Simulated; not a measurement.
# NaScO2: which shells make which states

```
CELL_PARAMETERS angstrom
1.58300 0.91395 5.42333
-1.58300 0.91395 5.42333
0.00000 -1.82789 5.42333
ATOMIC_POSITIONS crystal
Na 0.50000 0.50000 0.50000
Sc 0.00000 0.00000 0.00000
O 0.26200 0.26200 0.26200
O 0.73800 0.73800 0.73800
```

Atoms are numbered in the order listed.

The cell is COD entry 1537430, as deposited and not checked against the literature; nothing was relaxed.

The calculation used an electronic-structure code, DFT, PBE, all-electron LAPW, scalar-relativistic.

Sampling and basis: a Γ-centred 9×9×9 k mesh, Fermi–Dirac smearing of 0.01 eV, basis error target 1 meV/atom, no spin polarisation.

Weights are projections on a minimal set of Löwdin-orthogonalised atomic shells, summed over atoms of an element; the rest lies outside that basis, and weights on diffuse cation s shells are inflated where empty shells are missing from it. Energies are in eV from the valence-band top.

Points: S0 (0.343, -0.343, 0.000), H0 (0.500, -0.186, 0.186).

```csv
state,character
"S0, -2.50 eV","O 2p 77 %, Sc 3d 17 %"
"S0, -2.26 eV","O 2p 79 %, Sc 3d 18 %"
"S0, -2.07 eV",?
"S0, -1.37 eV","O 2p 89 %, Sc 3d 8 %"
"S0, -1.23 eV",?
"S0, -0.91 eV",O 2p 94 %
"H0, -2.47 eV","O 2p 76 %, Sc 3d 18 %"
"H0, -2.37 eV",?
"H0, -1.99 eV",?
"H0, -1.43 eV","O 2p 88 %, Sc 3d 8 %"
"H0, -1.20 eV","O 2p 88 %, Sc 3d 9 %"
"H0, -0.88 eV",O 2p 94 %
```

Question: What belongs in the row "S0, -1.23 eV", column "character"?

Answer: O 2p 87 %, Sc 3d 10 %.

Question: What belongs in the row "H0, -2.37 eV", column "character"?

Answer: O 2p 80 %, Sc 3d 14 %, Sc 4s 4 %.

Question: Fill in "character" for the row "H0, -1.99 eV".

Answer: O 2p 84 %, Sc 3d 8 %, Sc 4s 6 %.

Question: Fill in "character" for the row "S0, -2.07 eV".

Answer: O 2p 85 %, Sc 4s 9 %, Sc 3d 5 %.

Timing: the run behind this (4 atoms in its input) needed 41 s of wall time on one thread (processor not recorded). The program was a development build.
